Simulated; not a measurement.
Crystal: MnS.

```xyz
2
Lattice="0.0000 2.6045 2.6045 2.6045 0.0000 2.6045 2.6045 2.6045 0.0000" Properties=species:S:1:pos:R:3 pbc="T T T"
Mn    0.0000    0.0000    0.0000
S     2.6045    2.6045    2.6045
```

| Item | Value |
| --- | --- |
| Program | unnamed code |
| Task | relaxation of cell and atoms |
| Functional | PBEsol |
| Potentials or basis | all-electron LAPW, scalar-relativistic |
| Basis error allowed | 0.001 eV/atom |
| k mesh | 9 × 9 × 9 |
| Occupations | fermi-dirac, width 0.05 eV |
| Spin | collinear spin, ferromagnetic start |
| Starting moments | [4.0, 0.0] μB |

At the start: volume 17.67 Å³/atom.

**Question.** How do energy, volume and symmetry change on relaxing?

**Answer.** Over 6 steps the energy falls by 68.5 meV/atom and the volume is 14.85 Å³/atom (-15.9 %); space group Fm-3m (No. 225, to 0.05 Å); moment 3.99 μB per cell.

Step by step:
```csv
step,energy change (eV),largest force (eV/Å),volume (Å³)
1,0.0000,0.0000,35.33
2,-0.0972,0.0000,32.55
3,-0.1371,0.0000,29.73
4,-0.1371,0.0000,29.68
5,-0.1371,0.0000,29.71
6,-0.1371,0.0000,29.71
```

Final structure:
```
Mn S
1.0
     0.00000    2.45810    2.45810
     2.45810    0.00000    2.45810
     2.45810    2.45810    0.00000
Mn S
1 1
Direct
  0.00000 0.00000 0.00000
  0.50000 0.50000 0.50000
```

Caveat: the volume moved by over 15 %; the volume moved by -16 % from the deposited cell, more than functionals usually miss; a cell with one magnetic atom can't hold antiferromagnetic order, which such compounds often take.

Run time: the PBEsol cell relaxation behind this (2 atoms in its input) took 38 s of wall time on 2 threads of Arm Neoverse V1, with a peak memory of 0.41 GiB. The command was `dft run input.yaml --threads 2 --pin off --max-ram 6144MiB --backend cpu --events-out ev --progress --plain --runs-dir out`. The host was shared, so the time is rough. The program was a development build.
